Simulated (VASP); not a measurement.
The system is MnGa.

```
CELL_PARAMETERS angstrom
2.68383 0.00000 0.00000
0.00000 2.68383 0.00000
0.00000 0.00000 3.74806
ATOMIC_POSITIONS crystal
Ga 0.00000 0.00000 0.00000
Mn 0.50000 0.50000 0.50000
```

The cell is a database's computed one.

| Property | Result |
| --- | --- |
| Program | VASP 6.6.1 |
| Task | single point |
| Functional | PBE |
| Potentials or basis | VASP PAW PBE potentials, release 64 (Ga_d, Mn_pv) |
| Cutoff | 520 eV |
| k mesh | 10 × 10 × 7 |
| Occupations | fermi-dirac, width 0.05 eV |
| Spin | collinear spin, ferromagnetic start |
| Starting moments | [0.0, 4.0] μB |

On this cell: pressure 0.0 GPa; largest force under 0.003 eV/Å; net moment 2.55 μB per cell; site moments Ga -0.10; Mn +2.58 μB; band gap on the k mesh none (metal or under the smearing width).

The same run follows on a disturbed copy (atoms moved at random, drawn with an rms of 0.05 Å):

```xyz
2
Lattice="2.6838 0.0000 0.0000 0.0000 2.6838 0.0000 0.0000 0.0000 3.7481" Properties=species:S:1:pos:R:3 pbc="T T T"
Ga    0.0254    0.0103    0.0175
Mn    1.3734    1.3395    1.8654
```

Question: What does the disturbed cell give?

Answer: The energy (extrapolated to zero smearing) moves by +1.4 meV/atom; pressure 0.1 GPa; largest force 0.191 eV/Å; net moment 2.55 μB per cell; site moments Ga -0.10; Mn +2.58 μB; band gap on the k mesh none (metal or under the smearing width).

Forces in eV/Å, atoms in the order of the input:
```
Ga   0.021 -0.045 -0.184
Mn  -0.021  0.045  0.184
```

Stress tensor (GPa, compression positive):
```
 1.18  0.00 -0.02
 0.00  1.18  0.04
-0.02  0.04 -2.13
```

Run times: of two timed runs behind this (PBE single point; inputs of 2 atoms), the shorter needed 52 s of wall time and the longer 3.8 min, on one MPI rank of AMD EPYC 9R45 (Zen 5). Launch command: `mpirun -np 1 vasp_std > vasp.out`. The hosts were shared, so the times are rough.
